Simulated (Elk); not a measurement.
# CuPd (R-3m) in Elk: equation of state

Aim: energy against volume of CuPd in PBEsol, for its equilibrium volume and stiffness.

Everything below comes from runs of Elk 11.2.3 (patched build). Logs are shortened: lines on timing, memory, paths and dates and some standing lists are left out, and cuts for length are marked.

## 1. The structure

The structure is trigonal, space group R-3m (No. 166). The conventional cell has a = 2.709 Å, b = 2.709 Å, c = 12.657 Å, α = 90.00°, β = 90.00°, γ = 120.00°. Pd (site symmetry -3m) has 6 Cu at 2.63 Å and 6 Pd at 2.71 Å as nearest neighbours. Around Cu (site symmetry -3m) lie 6 Pd at 2.63 Å and 6 Cu at 2.71 Å.

The cell comes from a database or a generator and needn't be the stable form of this composition.

## 2. Equation of state, PBEsol, 12.60 Å³/atom (volume scaled by 0.94)

elk.in

```
tasks
  0

xctype
  22

rgkmax
  10.0

gmaxvr
  20.0

lmaxapw
  10

lmaxo
  10

nrmtscf
  1.5

nxlo
  2

lorbcnd
  .true.

nempty
  8

epspot
  1e-06

epsengy
  1e-05

maxscl
  120

stype
  3

swidth
  0.001837466

tforce
  .true.

sppath
  './'

avec
  2.50752374736 1.44771951043 7.80991590501
  -2.50752374736 1.44771951043 7.80991590501
  0.00000000000 -2.89543902105 7.80991590501

atoms
  2
  'Pd.in'
  1
  0.5000000000 0.5000000000 0.5000000000   0.000 0.000 0.000
  'Cu.in'
  1
  0.0000000000 0.0000000000 0.0000000000   0.000 0.000 0.000

ngridk
  11 11 11
```

Pd.in

```
 'Pd'                                       : spsymb
 'palladium'                                : spname
  -46.0000                                  : spzn
   193991.7927                              : spmass
  0.294884E-06    2.4000    40.2224    500    : rminsp, rmt, rmaxsp, nrmt
  14                                        : nstsp
   1   0   1   2.00000  T                   : nsp, lsp, ksp, occsp, spcore
   2   0   1   2.00000  T
   2   1   1   2.00000  T
   2   1   2   4.00000  T
   3   0   1   2.00000  T
   3   1   1   2.00000  T
   3   1   2   4.00000  T
   3   2   2   4.00000  T
   3   2   3   6.00000  T
   4   0   1   2.00000  F
   4   1   1   2.00000  F
   4   1   2   4.00000  F
   4   2   2   4.00000  F
   4   2   3   6.00000  F
   1                                        : apword
    0.1500   0  F                           : apwe0, apwdm, apwve
   0                                        : nlx
   6                                        : nlorb
   0   2                                    : lorbl, lorbord
    0.1500   0  F                           : lorbe0, lorbdm, lorbve
    0.1500   1  F
   1   2                                    : lorbl, lorbord
    0.1500   0  F                           : lorbe0, lorbdm, lorbve
    0.1500   1  F
   2   2                                    : lorbl, lorbord
    0.1500   0  F                           : lorbe0, lorbdm, lorbve
    0.1500   1  F
   0   2                                    : lorbl, lorbord
    0.1500   0  F                           : lorbe0, lorbdm, lorbve
   -3.1379   0  T
   1   2                                    : lorbl, lorbord
    0.1500   0  F                           : lorbe0, lorbdm, lorbve
   -1.8352   0  T
   2   2                                    : lorbl, lorbord
    0.1500   0  F                           : lorbe0, lorbdm, lorbve
   -0.1522   0  T
```

Cu.in

```
 'Cu'                                       : spsymb
 'copper'                                   : spname
  -29.0000                                  : spzn
   115837.2717                              : spmass
  0.371391E-06    2.2100    42.9740    500    : rminsp, rmt, rmaxsp, nrmt
  10                                        : nstsp
   1   0   1   2.00000  T                   : nsp, lsp, ksp, occsp, spcore
   2   0   1   2.00000  T
   2   1   1   2.00000  T
   2   1   2   4.00000  T
   3   0   1   2.00000  T
   3   1   1   2.00000  F
   3   1   2   4.00000  F
   3   2   2   4.00000  F
   3   2   3   6.00000  F
   4   0   1   1.00000  F
   1                                        : apword
    0.1500   0  F                           : apwe0, apwdm, apwve
   0                                        : nlx
   5                                        : nlorb
   0   2                                    : lorbl, lorbord
    0.1500   0  F                           : lorbe0, lorbdm, lorbve
    0.1500   1  F
   1   2                                    : lorbl, lorbord
    0.1500   0  F                           : lorbe0, lorbdm, lorbve
    0.1500   1  F
   2   2                                    : lorbl, lorbord
    0.1500   0  F                           : lorbe0, lorbdm, lorbve
    0.1500   1  F
   1   2                                    : lorbl, lorbord
    0.1500   0  F                           : lorbe0, lorbdm, lorbve
   -2.6152   0  T
   2   2                                    : lorbl, lorbord
    0.1500   0  F                           : lorbe0, lorbdm, lorbve
   -0.1918   0  T
```

Potentials or basis: APW+lo converged.

The run is started by

```bash
$ OMP_NUM_THREADS=2 elk
```

INFO.OUT:

```text
┌─────────────────────────┐
│ Elk code version 11.2.3 │
└─────────────────────────┘

All units are atomic (Hartree, Bohr, etc.)

┌─────────────────────────────────────────────────┐
│ Ground-state run starting from atomic densities │
└─────────────────────────────────────────────────┘

Lattice vectors :
   2.507523747       1.447719510       7.809915905
  -2.507523747       1.447719510       7.809915905
   0.000000000      -2.895439021       7.809915905

Reciprocal lattice vectors :
   1.252866561      0.7233428462      0.2681712746
  -1.252866561      0.7233428462      0.2681712746
 -0.1925785101E-16  -1.446685692      0.2681712745

Unit cell volume      :    170.1089210
Brillouin zone volume :    1.458184626

Muffin-tin inner radius fraction :   0.1000000000E-01

Nuclei treated as point charges

Species : 1 (Pd)
 parameters loaded from : Pd.in
 name : palladium
 nuclear charge    :   -46.00000000
 electronic charge :    46.00000000
 atomic mass :    193991.7927
 muffin-tin radius :    2.400000000
 number of radial points in muffin-tin :    749
 inner part over the whole radius :   0.9805818681E-02
 number on inner part of muffin-tin    :    537
 approximate nuclear radius :   0.8586907259E-04
 number of mesh points to nuclear radius :    280
 atomic positions (lattice), magnetic fields (Cartesian) :
  1 :   0.00000000  0.00000000  0.00000000    0.00000000  0.00000000  0.00000000

Species : 2 (Cu)
 parameters loaded from : Cu.in
 name : copper
 nuclear charge    :   -29.00000000
 electronic charge :    29.00000000
 atomic mass :    115837.2717
 muffin-tin radius :    2.210000000
 number of radial points in muffin-tin :    749
 inner part over the whole radius :   0.9836935070E-02
 number on inner part of muffin-tin    :    533
 approximate nuclear radius :   0.7406004541E-04
 number of mesh points to nuclear radius :    267
 atomic positions (lattice), magnetic fields (Cartesian) :
  1 :   0.50000000  0.50000000  0.50000000    0.00000000  0.00000000  0.00000000

Total number of atoms per unit cell :    2
Total muffin-tin volume :    103.1190550
 ratio of muffin-tin to unit cell volume :   0.6061942807

Spin treatment :
 spin-unpolarised

Number of Bravais lattice symmetries :   12
Number of crystal symmetries         :   12
Crystal has inversion symmetry
Real symmetric eigensolver will be used

k-point grid :     11    11    11
k-point offset :    0.000000000       0.000000000       0.000000000
k-point set is reduced with full crystal symmetry group
Total number of k-points :      146

Muffin-tin radius times maximum |G+k| :    10.00000000
 using average radius
Maximum |G+k| for APW functions       :    4.338394794
Maximum (1/2)|G+k|²                   :    9.410834694
Maximum |G| for potential and density :    20.00000000
Constant for pseudocharge density :   12
 order of it for each species :   19  19
 order of it for pair densities of each species (exact exchange by exxq0 0: 23) :   19  18
Radial integration step length :    1

G-vector grid sizes :     54    54    54
Number of G-vectors :    22981

Maximum angular momentum used for
 APW functions            :   10
 outer part of muffin-tin :   10
 inner part of muffin-tin :    2

Total nuclear charge    :   -75.00000000
Total core charge       :    40.00000000
Total valence charge    :    35.00000000
Total excess charge     :    0.000000000
Total electronic charge :    75.00000000

Effective Wigner radius, rₛ :   0.8150653029

Number of empty states         :     16
Total number of valence states :     34
Total number of core states    :     40

Conduction state local-orbitals added automatically
Third-order local-orbitals added for an l without core states : F
Total number of local-orbitals :    309

Exchange-correlation functional :     22     0     0
 PBEsol, Phys. Rev. Lett. 100, 136406 (2008)
 gradient requirement :    1
 generalised gradient approximation (GGA)

Smearing type :    3
[... 16 lines left out ...]

Energies :
 Fermi                       :     0.23571267606343
 sum of occupied eigenvalues :     -3962.2239631529
 electron kinetic            :      6934.5493883636
 core electron kinetic       :      6591.4467467328
 Coulomb                     :     -13426.287326898
 Coulomb potential           :     -10642.865149804
 nuclear-nuclear             :     -943.00994691092
 electron-nuclear            :     -14352.592745461
 Madelung                    :     -8104.8547519960
 xc potential                :     -253.90820171238
 exchange                    :     -202.54583376531
 correlation                 :     -4.3838686462090
 electron entropic           :    -0.46041954755805E-03
 total energy                :     -6698.6681013655

Density of states at Fermi energy :    41.15381511
 (states/Hartree/unit cell)

Estimated indirect band gap :   0.6358372765E-03
 from k-point 71 to k-point 91
Estimated direct band gap   :   0.9028346506E-02
 at k-point 135

Charges :
 core                        :    40.00000000
 valence                     :    35.00000000
 interstitial                :    2.942835219
 muffin-tins (core leakage)
  species : 1 (Pd)
   atom 1                    :    44.13285201     ( -0.2296199305E-05)
  species : 2 (Cu)
   atom 1                    :    27.92431277     (  0.5112739797E-03)
 total in muffin-tins        :    72.05716478
 total calculated charge     :    74.99949964
 total charge                :    75.00000000
 error                       :   0.5003645579E-03

┌─────────────────┐
│ Loop number : 2 │
└─────────────────┘

Energies :
 Fermi                       :     0.23474818334645
 sum of occupied eigenvalues :     -3962.3757305719
 electron kinetic            :      6935.0967689141
 core electron kinetic       :      6591.5974322814
 Coulomb                     :     -13426.771623938
 Coulomb potential           :     -10642.509694367
 nuclear-nuclear             :     -943.00994691092
 electron-nuclear            :     -14353.929014166
 Madelung                    :     -8105.5167767541
 xc potential                :     -254.96280511886
 exchange                    :     -202.57985213937
 correlation                 :     -4.3839883383753
 electron entropic           :    -0.46635902053576E-03
 total energy                :     -6698.6391618603

Density of states at Fermi energy :    41.88005410
 (states/Hartree/unit cell)

Estimated indirect band gap :   0.3665360719E-03
 from k-point 91 to k-point 14
Estimated direct band gap   :   0.9789381265E-02
 at k-point 135

Charges :
 core                        :    40.00000000
 valence                     :    35.00000000
 interstitial                :    2.925910667
 muffin-tins (core leakage)
  species : 1 (Pd)
   atom 1                    :    44.15897216     ( -0.2296296763E-05)
  species : 2 (Cu)
   atom 1                    :    27.91511718     (  0.5099118999E-03)
 total in muffin-tins        :    72.07408933
 total calculated charge     :    74.99950098
 total charge                :    75.00000000
 error                       :   0.4990233182E-03

RMS change in Kohn-Sham potential (target) :   0.2286270219     (  0.1000000000E-05)
Absolute change in total energy (target)   :   0.2893950515E-01 (  0.1000000000E-04)

[... 16 loops left out; their totals and residuals stand in TOTENERGY.OUT and RMSDVS.OUT ...]

┌──────────────────┐
│ Loop number : 19 │
└──────────────────┘

Energies :
 Fermi                       :     0.36125116825553
 sum of occupied eigenvalues :     -3954.6299566244
 electron kinetic            :      6949.4188316790
 core electron kinetic       :      6591.5234251969
 Coulomb                     :     -13439.686829458
 Coulomb potential           :     -10630.836777697
 nuclear-nuclear             :     -943.00994691092
 electron-nuclear            :     -14391.627029901
 Madelung                    :     -8124.2684406098
 xc potential                :     -273.21201060648
 exchange                    :     -203.66149280509
 correlation                 :     -4.3880984936468
 electron entropic           :    -0.20308701622236E-03
 total energy                :     -6698.3177921650

Density of states at Fermi energy :    16.84350526
 (states/Hartree/unit cell)

Estimated indirect band gap :   0.2608301309E-02
 from k-point 134 to k-point 95
Estimated direct band gap   :   0.1197902469E-01
 at k-point 35

Charges :
 core                        :    40.00000000
 valence                     :    35.00000000
 interstitial                :    2.395765534
 muffin-tins (core leakage)
  species : 1 (Pd)
   atom 1                    :    44.73687335     ( -0.2298116797E-05)
  species : 2 (Cu)
   atom 1                    :    27.86736111     (  0.4652416290E-03)
 total in muffin-tins        :    72.60423447
 total calculated charge     :    74.99954511
 total charge                :    75.00000000
 error                       :   0.4548949514E-03

RMS change in Kohn-Sham potential (target) :   0.9025018407E-08 (  0.1000000000E-05)
Absolute change in total energy (target)   :   0.3119832400E-05 (  0.1000000000E-04)

Convergence targets achieved

┌──────────────────┐
│ Loop number : 20 │
└──────────────────┘

Energies :
 Fermi                       :     0.36125116604295
 sum of occupied eigenvalues :     -3954.6299566145
 electron kinetic            :      6949.4188317328
 core electron kinetic       :      6591.5234252589
 Coulomb                     :     -13439.686829408
 Coulomb potential           :     -10630.836777708
 nuclear-nuclear             :     -943.00994691092
 electron-nuclear            :     -14391.627029786
 Madelung                    :     -8124.2684405542
 xc potential                :     -273.21201063957
 exchange                    :     -203.66149279769
 correlation                 :     -4.3880984935514
 electron entropic           :    -0.20308701620342E-03
 total energy                :     -6698.3177920535

Density of states at Fermi energy :    16.84350524
 (states/Hartree/unit cell)

Estimated indirect band gap :   0.2608301073E-02
 from k-point 134 to k-point 95
Estimated direct band gap   :   0.1197902511E-01
 at k-point 35

Charges :
 core                        :    40.00000000
 valence                     :    35.00000000
 interstitial                :    2.395765536
 muffin-tins (core leakage)
  species : 1 (Pd)
   atom 1                    :    44.73687336     ( -0.2298119348E-05)
  species : 2 (Cu)
   atom 1                    :    27.86736110     (  0.4652416291E-03)
 total in muffin-tins        :    72.60423446
 total calculated charge     :    74.99954511
 total charge                :    75.00000000
 error                       :   0.4548949490E-03

┌──────────────────────────────┐
│ Self-consistent loop stopped │
└──────────────────────────────┘

Warning : core states of species 2 leak from the muffin-tin :   0.4652416291E-03

Wrote STATE.OUT

Warning : forces can be off the total's slope at a low rgkmax or by a GGA

Forces :
 species :    1 (Pd)
  atom :    1
   Hellmann-Feynman          :     0.00000000    0.00000000    0.00000000
   IBS                       :     0.00000000   -0.00000000   -0.00000000
   total force               :     0.00000000   -0.00000000   -0.00000000
   total magnitude           :     0.00000000
 species :    2 (Cu)
  atom :    1
   Hellmann-Feynman          :     0.00000000    0.00000000    0.00000000
   IBS                       :     0.00000000    0.00000000    0.00000000
   total force               :     0.00000000    0.00000000    0.00000000
   total magnitude           :     0.00000000
```

Wall time 3.9 min (2 threads of Arm Neoverse V1, shared host); peak memory 0.23 GiB.

What came out:

```
Free energy                          : -182270.5126 eV
Band gap on the k mesh               : none (metal or under the smearing width)
Density of states at the Fermi level : 0.62 states/eV per cell
```

Caveat: some core charge leaks from the spheres.

## 3. Equation of state, PBEsol, 12.87 Å³/atom (volume scaled by 0.96)

Changes to elk.in since step 2:

```diff
@@ -52,5 +52,5 @@
 avec
-  2.50752374736 1.44771951043 7.80991590501
-  -2.50752374736 1.44771951043 7.80991590501
-  0.00000000000 -2.89543902105 7.80991590501
+  2.52518294716 1.45791505417 7.86491712483
+  -2.52518294716 1.45791505417 7.86491712483
+  0.00000000000 -2.91583010853 7.86491712483
```

Pd.in is that of step 2.

Cu.in is that of step 2.

Potentials or basis: APW+lo converged.

The run is started by

```bash
$ OMP_NUM_THREADS=2 elk
```

Run time: 3.8 min. Hardware: 2 threads of Arm Neoverse V1, shared host; peak memory 0.23 GiB.

The run converged. Its results:

```
Free energy                          : -182270.5315 eV
Band gap on the k mesh               : none (metal or under the smearing width)
Density of states at the Fermi level : 0.64 states/eV per cell
```

Caveat: some core charge leaks from the spheres.

## 4. Equation of state, PBEsol, 13.14 Å³/atom (volume scaled by 0.98)

Changes to elk.in since step 3:

```diff
@@ -52,5 +52,5 @@
 avec
-  2.52518294716 1.45791505417 7.86491712483
-  -2.52518294716 1.45791505417 7.86491712483
-  0.00000000000 -2.91583010853 7.86491712483
+  2.54259855220 1.46796995845 7.91915964663
+  -2.54259855220 1.46796995845 7.91915964663
+  0.00000000000 -2.93593991727 7.91915964663
```

Pd.in is that of step 3.

Cu.in is that of step 3.

The run is started by

```bash
$ OMP_NUM_THREADS=2 elk
```

It took 3.7 min on 2 threads of Arm Neoverse V1, shared host; peak memory 0.24 GiB.

It converged, with:

```yaml
Free_energy: -182270.5361 eV
Band_gap_on_the_k_mesh: none (metal or under the smearing width)
Density_of_states_at_the_Fermi_level: 0.67 states/eV per cell
```

Caveat: some core charge leaks from the spheres.

[end of part 1 of 2]
